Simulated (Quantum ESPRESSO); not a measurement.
Runs of Quantum ESPRESSO 7.5 on PbO (Litharge). Symmetry: P4/nmm, No. 129, tetragonal system. The conventional cell has a = 3.990 Å, b = 3.990 Å, c = 5.010 Å, α = 90.00°, β = 90.00°, γ = 90.00°. Around Pb (site symmetry 4mm) lie 4 O at 2.33 Å. O (site symmetry -4m2) is surrounded by 4 Pb at 2.33 Å. 

| task | level | potentials or basis | cell | k mesh | cutoff (eV) | smearing | form of the LDA correlation | gap on the mesh (eV) | pressure (GPa) | largest force (eV/Å) |
| --- | --- | --- | --- | --- | --- | --- | --- | --- | --- | --- |
| band structure | PBE | PseudoDojo 0.4.1 SR PBE standard | as given | 7 × 7 × 6 | 1143 | fermi-dirac 0.05 eV | - | 1.40 | 3.5 | 0.07 |
| band structure | PBEsol | PseudoDojo 0.4.1 SR PBEsol standard | as given | 7 × 7 × 6 | 1143 | fermi-dirac 0.05 eV | - | (c) | -0.4 | 0.24 |
| phonons | PBEsol | GBRV 1.5 PBEsol | relaxed | 5 × 5 × 4 | 612 | methfessel-paxton 0.272 eV | - | 1.70 | 0.0 | - |
| dielectric tensor | AM05 | GBRV 1.5 PBE | as given | 6 × 6 × 4, shifted | 612 | fermi-dirac 0.05 eV | - | - | -0.2 | 0.37 |
| dielectric tensor | PBE | GBRV 1.5 PBE | as given | 6 × 6 × 4, shifted | 612 | fermi-dirac 0.05 eV | - | - | 2.7 | 0.05 |
| dielectric tensor | BLYP | GBRV 1.5 PBE | as given | 6 × 6 × 4, shifted | 612 | fermi-dirac 0.05 eV | - | - | (b) | 0.24 |
| phonons | LDA | JTH 2.0 LDA | relaxed | 6 × 6 × 5 | 490 | gaussian 0.2 eV | PW92 | (a) | - | - |

Alike in all rows: no spin polarisation.

Fill in the values left out.

(a) 0.91; (b) 6.5; (c) 1.35.

Caveats: spin-orbit coupling is left out, which as a rule narrows the gap of such compounds by several tenths of an eV (some runs); the mesh misses the band edges, which the band path finds closer together (some runs); on a mesh that holds Γ this program's dielectric tensor can be off by some percent beyond the error of the mesh (some runs); the layers were relaxed without a dispersion term, so their spacing and the soft interlayer modes are unreliable (some runs); an odd mesh through Γ misses points on the zone boundary, where band edges often lie (some runs); the potentials were made for another functional, which shifts forces and pressure (some runs); this smearing can shift energies of a crystal with a gap (some runs).

A k mesh can miss the band edges, and the runs leave out spin-orbit coupling on Pb.

Not every run made on this cell is shown here.

Cost: 7 timed runs behind this took 2.8 to 30 min of wall time each (median 9.5 min), on one thread of various Arm Neoverse and Intel Xeon processors. Of these: PBEsol band structure (4 atoms), 2.8 min; PBE band structure (4 atoms), 6 min; LDA phonon run, 21 min; PBEsol phonon run, 30 min. This isn't a like-for-like benchmark. The hosts were shared, so the times are rough.
